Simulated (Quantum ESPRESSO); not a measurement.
# CeO under changes of volume

One of the cells (15.311 Å³/atom); the others are scaled copies at fixed shape and fractional positions:

```
Ce O
1.0
     0.00000    2.48314    2.48314
     2.48314    0.00000    2.48314
     2.48314    2.48314    0.00000
Ce O
1 1
Direct
  0.00000 0.00000 0.00000
  0.50000 0.50000 0.50000
```

The cell comes from a database or a generator and needn't be the stable form of this composition.

```yaml
Program: Quantum ESPRESSO 7.5
Functional: PBE
Potentials_or_basis: SSSP 1.3 efficiency PBE
Cutoff: 748 eV
Density_cutoff: 5987 eV
k_mesh: 9 × 9 × 9
Occupations: fermi-dirac, width 0.05 eV
Spin: collinear spin, ferromagnetic start
Starting_moments: "[1.0, 0.0] μB"
```

```tsv
volume (Å³/atom)	energy over the lowest point (meV/atom)	pressure (GPa)
14.392	44.03	13.3
14.699	22.57	9.2
15.005	?	?
15.311	1.31	2.2
15.617	0.00	-0.7
15.923	4.03	-3.4
16.230	12.84	-5.7
```

Question: What does the run at 15.005 Å³/atom give?

Answer: Energy over the lowest point 8.60 meV/atom; pressure 5.5 GPa.

Worked out: A Birch-Murnaghan fit of order 3 (a polynomial in V^(-2/3)) to the other rows has its minimum at 15.54 Å³/atom with B0 = V·E''(V) = 146 GPa and B' = 4.6. It gives 8.61 meV/atom at 15.005 Å³/atom, against the run's 8.60, and -dE/dV = 5.5 GPa, against 5.5.

Energies are extrapolated to zero smearing.

Caveats: the magnetic or orbital state may not be the lowest; without U or exact exchange the f levels are misplaced, which can close gaps and shift moments and volumes.

Time and hardware: 7 timed runs behind this (PBE single point; inputs of 2 atoms) took 67 to 88 s of wall time each (median 78 s), on one thread of Arm Neoverse V2. Launch command: `OMP_NUM_THREADS=1 pw.x -in pw.in > pw.out`. The hosts were shared, so the times are rough.
